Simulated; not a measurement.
TaC:

```xyz
2
Lattice="0.0000 2.2230 2.2230 2.2230 0.0000 2.2230 2.2230 2.2230 0.0000" Properties=species:S:1:pos:R:3 pbc="T T T"
Ta    0.0000    0.0000    0.0000
C     2.2230    2.2230    2.2230
```

| Property | Result |
| --- | --- |
| Program | unnamed code |
| Task | relaxation of cell and atoms |
| Functional | revPBE |
| Potentials or basis | all-electron LAPW, scalar-relativistic |
| Basis error allowed | 0.001 eV/atom |
| k mesh | 10 × 10 × 10 |
| Occupations | fermi-dirac, width 0.05 eV |
| Spin | no spin polarisation |

At the start: volume 10.99 Å³/atom.

Task: How do energy, volume and symmetry change on relaxing?

Result: Over 5 steps the energy falls by 9.6 meV/atom and the volume is 11.31 Å³/atom (+3.0 %); space group Fm-3m (No. 225, to 0.05 Å).

Step by step:
```tsv
step	energy change (eV)	largest force (eV/Å)	volume (Å³)
1	0.0000	0.0000	21.97
2	-0.0142	0.0000	22.96
3	-0.0191	0.0000	22.64
4	-0.0191	0.0000	22.62
5	-0.0191	0.0000	22.62
```

Final structure:
```yaml
crystal:
  lattice:
    - [0.00000, 2.24467, 2.24467]
    - [2.24467, 0.00000, 2.24467]
    - [2.24467, 2.24467, 0.00000]
  atoms:
    - { symbol: Ta, position: [0.00000, 0.00000, 0.00000] }
    - { symbol: C, position: [0.50000, 0.50000, 0.50000] }
```

Run time: the revPBE cell relaxation behind this (2 atoms in its input) needed 34 s of wall time on one thread of Arm Neoverse V1, with a peak memory of 0.34 GiB. The command was `dft run input.yaml --threads 1 --pin off --max-ram 3072MiB --backend cpu --events-out ev --progress --plain --runs-dir out`. The host was shared, and the program was a development build.
